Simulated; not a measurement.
The system is Cr.

```
CELL_PARAMETERS angstrom
-0.01743 1.81563 1.81066
1.83101 -0.01704 1.81027
1.85590 1.84013 -0.04193
ATOMIC_POSITIONS crystal
Cr 0.00000 0.00000 0.00000
```

This isn't the form of Cr at room conditions, which is bcc.

The cell isn't the ideal one: cell sheared at random, sigma 0.01, atoms nudged by 0.01 Å.

Program: an electronic-structure code. Alike in all runs: task single point; level PBE; potentials or basis built-in PAW; cell sheared at random, sigma 0.01, atoms nudged by 0.01 Å; cutoff (eV) 420; smearing fermi-dirac 0.05 eV.

**Question.** Order these runs on this cell by their pressure, lowest first.
A. spin collinear, ferromagnetic start; fixed moment (μB) 0.8; k mesh 10 × 10 × 10
B. spin collinear, ferromagnetic start; fixed moment (μB) 3.8; k mesh 10 × 10 × 10
C. spin collinear, ferromagnetic start; fixed moment (μB) 1.5; k mesh 10 × 10 × 10
D. spin collinear, ferromagnetic start; fixed moment (μB) 2.2; k mesh 10 × 10 × 10
E. spin off; k mesh 12 × 12 × 12

**Answer.** E (-10.2 GPa), A (-7.3 GPa), C (0.3 GPa), D (12.7 GPa), B (61.4 GPa).

Caveats: the total moment is fixed, so each spin has its own Fermi level (some runs); the thresholds are loose for stress (some runs); the pressure on the cell as given is tens of GPa (some runs).

Run times: 5 timed runs behind this (PBE single point) needed 2.8 to 6.7 s of wall time each (median 5.2 s), on 2 threads of Arm Neoverse V2. Launch command: `dft run input.yaml --threads 2 --pin off --max-ram 5632MiB --backend cpu --events-out ev --progress --plain --runs-dir out`. The hosts were shared with other jobs. The program was a development build.
